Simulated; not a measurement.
Level of theory: DFT PBE, scalar-relativistic, plane waves, PAW. Settings: cutoff 420 eV, Γ-centred meshes no coarser than 0.19 Å⁻¹ for metals and 0.3 Å⁻¹ for insulators (2π included), Gaussian smearing.

These are static lattice energies at zero pressure. Larger cells and other orderings weren't all tried, so the list isn't exhaustive. The k mesh leaves about 4 meV/atom of noise in metals. Spin–orbit coupling is left out. No run is spin-polarised.

4 distinct structures were compared, and only named types are asked about.

Which is lower for Au₂S, the rutile or the Cu2Sb structure, and by how much?

The Cu2Sb structure, by 25 meV/atom. It takes 18.5 Å³/atom against 21.6.

Which is lower for Au₂S, the rutile or the cuprite structure, and by how much?

The cuprite structure, by 433 meV/atom. It takes 25.2 Å³/atom against 21.6.

Which is lower for Au₂S, the Cu2Sb or the cuprite structure, and by how much?

The cuprite structure, by 408 meV/atom. It takes 25.2 Å³/atom against 18.5.

Time and hardware: 7 of the runs behind this (PBE cell relaxation) took 13 s to 10 min of wall time each (median 79 s), on 1 to 2 threads of various AMD EPYC, Arm Neoverse and Intel Xeon processors (where recorded). Some hosts were shared, and the program was a development build.
